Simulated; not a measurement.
Crystal: B2W.

```xyz
3
Lattice="3.0200 0.0000 0.0000 -1.5100 2.6154 0.0000 0.0000 0.0000 3.0500" Properties=species:S:1:pos:R:3 pbc="T T T"
W     0.0000    0.0000    0.0000
B     1.5100    0.8718    1.5250
B     0.0000    1.7436    1.5250
```

Program: an electronic-structure code. Alike in all runs: task band structure; potentials or basis all-electron LAPW, scalar-relativistic; no spin polarisation; k mesh 10 × 10 × 9; smearing fermi-dirac 0.05 eV; basis error allowed 0.002 eV/atom.

**Question.** Order these runs on this cell by their pressure, lowest first.
A. level PBEsol; cell strain_z_fixed_volume = 0; cutoff (eV) 285
B. level r2SCAN; cell as given; cutoff (eV) 285
C. level LDA; cell as given; cutoff (eV) 288

**Answer.** C (22.1 GPa), A (29.6 GPa), B (32.5 GPa).

Caveats: the pressure on the cell as given is tens of GPa (some runs).

Timing: 3 timed runs behind this (inputs of 3 atoms) took 11 to 18 s of wall time each, on 2 threads of Arm Neoverse V1. The hosts were shared with other jobs. The program was a development build.
